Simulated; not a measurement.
## Two states of EuGa2

```yaml
crystal:
  lattice:
    - [-2.36030, 3.87405, 3.88035]
    - [4.72059, -7.74809, 7.76069]
    - [2.36030, 3.87405, -3.88035]
  atoms:
    - { symbol: Eu, position: [0.29762, 0.02381, 0.25000] }
    - { symbol: Eu, position: [0.29762, 0.52381, 0.25000] }
    - { symbol: Eu, position: [0.70238, 0.47619, 0.75000] }
    - { symbol: Eu, position: [0.70238, 0.97619, 0.75000] }
    - { symbol: Ga, position: [0.09523, 0.33044, 0.43435] }
    - { symbol: Ga, position: [0.09523, 0.83044, 0.43435] }
    - { symbol: Ga, position: [0.72653, 0.33044, 0.06565] }
    - { symbol: Ga, position: [0.72653, 0.83044, 0.06565] }
    - { symbol: Ga, position: [0.90477, 0.16956, 0.56565] }
    - { symbol: Ga, position: [0.90477, 0.66956, 0.56565] }
    - { symbol: Ga, position: [0.27347, 0.16956, 0.93435] }
    - { symbol: Ga, position: [0.27347, 0.66956, 0.93435] }
```

Method: PBE, with U_eff = 4.79 eV on Eu f (atomic projectors); PAW, plane waves to 420 eV, 6×3×6 Γ-centred mesh, gaussian occupations (width 0.1498 eV), atoms fixed.

State A: Eu1 up, Eu2 up, Eu3 up, Eu4 up (collinear spin). State B: Eu1 up, Eu2 down, Eu3 up, Eu4 down (collinear spin).

Q: Compare the two self-consistent states.

A: State A is lower by 0.6 meV an atom at zero smearing; in free energy at this smearing B lies +1.1 meV an atom from A. So small a gap isn't resolved on this mesh where a state is a metal.

| state | free energy (meV/atom) | largest moment in a small sphere (μB) | net moment (μB/cell) | gap on mesh (eV) | pressure (GPa) | largest force (eV/Å) |
| --- | --- | --- | --- | --- | --- | --- |
| A | 0.0 | 6.92 | 28.30 | metal | -1.0 | 0.05 |
| B | 1.1 | 6.92 | 0.00 | metal | -0.9 | 0.05 |

Origin: a database entry at a rescaled volume.

Time and hardware: of two timed runs behind this (inputs of 12 atoms), the shorter took 4.1 min of wall time and the longer 7.2 min, on 2 threads (processor not recorded). The program was a development build.
